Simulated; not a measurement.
Input and command of a calculation (plane waves; scalar-relativistic PAW potentials unless the input names others):

```yaml
crystal:
  lattice:
    - [-4.8559187069, 4.8559187069, 1.679372987]
    - [4.8559187069, -4.8559187069, 1.679372987]
    - [4.8559187069, 4.8559187069, -1.679372987]
  atoms:
    - { symbol: Ta, position: [0.0, 0.0, 0.0] }
    - { symbol: Ta, position: [0.3668378713, 0.3058481904, 0.6726860617] }
    - { symbol: Ta, position: [0.3058481904, 0.6331621287, 0.9390103191] }
    - { symbol: Ta, position: [0.6331621287, 0.6941518096, 0.3273139383] }
    - { symbol: Ta, position: [0.6941518096, 0.3668378713, 0.0609896809] }
    - { symbol: As, position: [0.2910233146, 0.0496399694, 0.340663284] }
    - { symbol: As, position: [0.0496399694, 0.7089766854, 0.7586166548] }
    - { symbol: As, position: [0.7089766854, 0.9503600306, 0.659336716] }
    - { symbol: As, position: [0.9503600306, 0.2910233146, 0.2413833452] }
basis:
  ecutwfc: 420
kpoints:
  mp_grid: { grid: [0, 12, 12] }
hamiltonian:
  xc: pbe
scf:
  occupations: { method: gaussian, width: 0.1 }
  max_iter: 75
output:
  forces: true
  eigenvalues: true
  stress: true
```

```bash
dft run input.yaml --threads 2 --pin off --max-ram 5120MiB --backend cpu --events-out ev --progress --plain --runs-dir out
```

Problem. What is wrong with this input?

Solution. The program refuses it, because of a mesh with a zero (kpoints.mp_grid.grid: [12, 12, 12] → [0, 12, 12]). With the sound run's settings it is accepted.

Abridged log:
```
Error: invalid value for `kpoints.mp_grid.grid`: each dimension must be in 1..=255
```